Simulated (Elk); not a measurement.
**CoPd (R-3m): Fourier components of the computed spin density**

```
Co Pd
1.0
     1.34593    0.77707    4.29392
    -1.34593    0.77707    4.29392
     0.00000   -1.55415    4.29392
Co Pd
1 1
Direct
  0.00000 0.00000 0.00000
  0.50000 0.50000 0.50000
```

The geometry is a structure from the Materials Project, held fixed and not relaxed.

Settings: LDA, 12×12×12 k mesh, Fermi–Dirac smearing of 0.1 eV. Elk is version 11.2.3 with local patches, all-electron APW+lo. Site moments are integrated in spheres about the atoms. Seed fields start moments on Co1↑, Pd2↑.

Site moments (μB): Co1 1.91, Pd2 0.29. Cell moment 2.13 μB.

F_M is the Fourier component of the spin density over the cell (no orbital part, no thermal factor), F_c that of the electron density; indices refer to the reciprocal vectors of the cell shown.

```json
{"h k l": "0 0 0", "equivalent reflections": "1", "sin θ/λ (1/Å)": "0.000", "size of F_M (μB/cell)": "2.134", "size of F_c (e/cell)": "73.00"}
{"h k l": "1 1 1", "equivalent reflections": "2", "sin θ/λ (1/Å)": "0.116", "size of F_M (μB/cell)": "1.459", "size of F_c (e/cell)": "17.66"}
{"h k l": "0 0 -1", "equivalent reflections": "6", "sin θ/λ (1/Å)": "0.218", "size of F_M (μB/cell)": "1.207", "size of F_c (e/cell)": "15.44"}
{"h k l": "0 -1 -1", "equivalent reflections": "6", "sin θ/λ (1/Å)": "0.228", "size of F_M (μB/cell)": "1.509", "size of F_c (e/cell)": "55.26"}
{"h k l": "2 2 2", "equivalent reflections": "2", "sin θ/λ (1/Å)": "0.233", "size of F_M (μB/cell)": "1.437", "size of F_c (e/cell)": "54.83"}
{"h k l": "2 1 1", "equivalent reflections": "6", "sin θ/λ (1/Å)": "0.265", "size of F_M (μB/cell)": "1.298", "size of F_c (e/cell)": "51.96"}
{"h k l": "2 1 2", "equivalent reflections": "6", "sin θ/λ (1/Å)": "0.289", "size of F_M (μB/cell)": "0.956", "size of F_c (e/cell)": "14.00"}
{"h k l": "3 2 2", "equivalent reflections": "6", "sin θ/λ (1/Å)": "0.346", "size of F_M (μB/cell)": "0.777", "size of F_c (e/cell)": "13.10"}
{"h k l": "3 3 3", "equivalent reflections": "2", "sin θ/λ (1/Å)": "0.349", "size of F_M (μB/cell)": "0.753", "size of F_c (e/cell)": "13.02"}
{"h k l": "0 -1 1", "equivalent reflections": "6", "sin θ/λ (1/Å)": "0.371", "size of F_M (μB/cell)": "0.793", "size of F_c (e/cell)": "43.64"}
{"h k l": "-3 -2 -3", "equivalent reflections": "6", "sin θ/λ (1/Å)": "0.377", "size of F_M (μB/cell)": "0.735", "size of F_c (e/cell)": "43.26"}
{"h k l": "1 0 2", "equivalent reflections": "12", "sin θ/λ (1/Å)": "0.389", "size of F_M (μB/cell)": "0.634", "size of F_c (e/cell)": "12.54"}
{"h k l": "-1 1 -1", "equivalent reflections": "6", "sin θ/λ (1/Å)": "0.431", "size of F_M (μB/cell)": "0.518", "size of F_c (e/cell)": "12.09"}
{"h k l": "-2 0 0", "equivalent reflections": "6", "sin θ/λ (1/Å)": "0.436", "size of F_M (μB/cell)": "0.557", "size of F_c (e/cell)": "39.48"}
{"h k l": "-2 -3 -1", "equivalent reflections": "12", "sin θ/λ (1/Å)": "0.438", "size of F_M (μB/cell)": "0.544", "size of F_c (e/cell)": "39.34"}
{"h k l": "3 3 4", "equivalent reflections": "6", "sin θ/λ (1/Å)": "0.443", "size of F_M (μB/cell)": "0.494", "size of F_c (e/cell)": "39.06"}
{"h k l": "2 0 2", "equivalent reflections": "6", "sin θ/λ (1/Å)": "0.456", "size of F_M (μB/cell)": "0.506", "size of F_c (e/cell)": "38.29"}
{"h k l": "4 4 4", "equivalent reflections": "2", "sin θ/λ (1/Å)": "0.466", "size of F_M (μB/cell)": "0.412", "size of F_c (e/cell)": "37.80"}
```

Elk makes no search for lower states. These are results for the start and cell typed. The real compound can order otherwise, in a larger cell, or not at all, since semilocal functionals at zero temperature often overstate magnetism.

Cost: the Elk run behind this (2 atoms in its input) took 4 min (wall time) on 2 threads of Arm Neoverse N1. Command: `OMP_NUM_THREADS=2 elk`. The host was shared with other jobs, which can slow a run.
